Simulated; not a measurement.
**Property card for TiPbO3**

Method: DFT PBE, scalar-relativistic, plane waves, PAW.

Plane waves to 420 eV, a k mesh through Γ of 8×8×6 on the computed 5-atom cell and Gaussian smearing (0.02 eV); no spin polarisation.

The structure is relaxed at this level of theory with its symmetry kept.

```
Ti Pb O
1.0
     3.83936    0.00000    0.00000
     0.00000    3.83936    0.00000
     0.00000    0.00000    4.77895
Ti Pb O
1 1 3
Direct
  0.50000 0.50000 0.51640
  0.00000 0.00000 0.95751
  0.50000 0.50000 0.15229
  0.50000 0.00000 0.62750
  0.00000 0.50000 0.62750
```

| Property | Result |
| --- | --- |
| Space group | P4mm (No. 99) |
| Volume per atom | 14.09 Å³ |
| Formation energy from the elements' standard states (uncorrected) | -2.314 eV/atom |
| Kohn–Sham band gap | 1.97 eV |
| Löwdin character of the top 1 eV of the valence band | O 2p 76 %, Pb 6s 14 % |
| Löwdin character of the lowest 1 eV of the conduction band | Ti 3d 79 %, Pb 6p 10 %, O 2p 9 % |
| Bader charges (e) | Ti (1 in the cell) 2.18, Pb (1 in the cell) 1.37, O (1 in the cell) -1.11, O (2 in the cell) -1.22 |

Spin-orbit coupling is left out, which matters for the bands of heavy elements.

A ferromagnetic start lost its moments in a first run, so spin was left out; other magnetic orders weren't tried.

Cost: 1 run of about 1.7 core-minutes, on Intel Xeon Platinum 8375C (Ice Lake) (shared hosts).